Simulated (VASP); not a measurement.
The system is K2Se.

```
K Se
1.0
     0.00000    3.87248    3.87248
     3.87248    0.00000    3.87248
     3.87248    3.87248    0.00000
K Se
2 1
Direct
  0.25000 0.25000 0.25000
  0.75000 0.75000 0.75000
  0.00000 0.00000 0.00000
```

```yaml
Program: VASP 6.6.1
Task: relaxation of cell and atoms
Functional: LDA
Potentials_or_basis: VASP PAW LDA potentials, release 64 (K_sv, Se)
Cutoff: 600 eV
k_mesh: 6 × 6 × 6
Occupations: gaussian, width 0.02 eV
Spin: no spin polarisation
```

At the start: pressure -1.8 GPa; volume 38.71 Å³/atom.

Task: Where does the relaxation end?

Result: Over 4 steps the energy falls by 24.6 meV/atom and the volume is 34.65 Å³/atom (-10.5 %); space group Fm-3m (No. 225, to 0.05 Å).

Step by step:
```
step  energy change (eV)  largest force (eV/Å)  pressure (GPa)  volume (Å³)
   1              0.0000                0.0000           -1.76       116.14
   2             -0.0590                0.0000           -0.88       109.15
   3             -0.0735                0.0000           -0.12       104.63
   4             -0.0737                0.0000            0.02       103.95
```

Final structure:
```
CELL_PARAMETERS angstrom
0.00000 3.73188 3.73188
3.73188 0.00000 3.73188
3.73188 3.73188 0.00000
ATOMIC_POSITIONS crystal
K 0.25000 0.25000 0.25000
K 0.75000 0.75000 0.75000
Se 0.00000 0.00000 0.00000
```

The LDA cell relaxation behind this (3 atoms in its input) took 2.4 min (wall time) on one MPI rank of Intel Xeon Platinum 8375C (Ice Lake). Command: `mpirun -np 1 vasp_std > vasp.out`. The host was shared with other jobs, which can slow a run.
